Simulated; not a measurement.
FeRh: how the free axis answers a strain

FeRh, Pm-3m, a = 3.008 Å. The structure is a Materials Project entry; whether it is the stable form wasn't checked. The program: PBE, PAW, 420 eV, Γ-centred 14×14×14 mesh on 2 atoms, Gaussian smearing 0.10 eV; collinear spin, largest moment 3.2 μB. Series: uniaxial strain along c, with a, b and atoms relaxed; x is the strain in per cent. y is the change of a in per cent of 3.008 Å.

| x (%) | y (%) |
| --- | --- |
| -4.5 | ? |
| -3.0 | 1.20 |
| -1.5 | 0.59 |
| 0.0 | 0.00 |
| 1.5 | -0.59 |
| 3.0 | -1.18 |
| 4.5 | -1.81 |

Q: Fit y = c1 x + c2 x² to the other rows, say what c1 measures, and predict the missing y.

A: Least squares on the rows shown. y = −0.3983 x − 0.0003053 x². So −c1 = 0.398 is Poisson's ratio for this pair of axes. At x = -4.5 the fit asked for gives 1.79 %. The run gave 1.84 %, so the fit is 0.05 % too low, 1.4 % of the span of the series, against an rms of 0.01 % on the fitted rows. The row lies outside the fitted range. With a term in x³ added, a fit to the same known rows predicts 1.85 %, so most of the miss is curvature that the known rows already hold.

Only parallel moments were tried here. The moments are parallel here; the real alloy orders antiferromagnetically, with another cell and stiffness.

Wall times with 2 atoms in the input, where recorded: PBE single point, 15 s; PBE cell relaxation (6 runs), 2 min each. They ran on one thread (processor not recorded). The times give a sense of scale, and aren't a controlled comparison. The program was a development build.
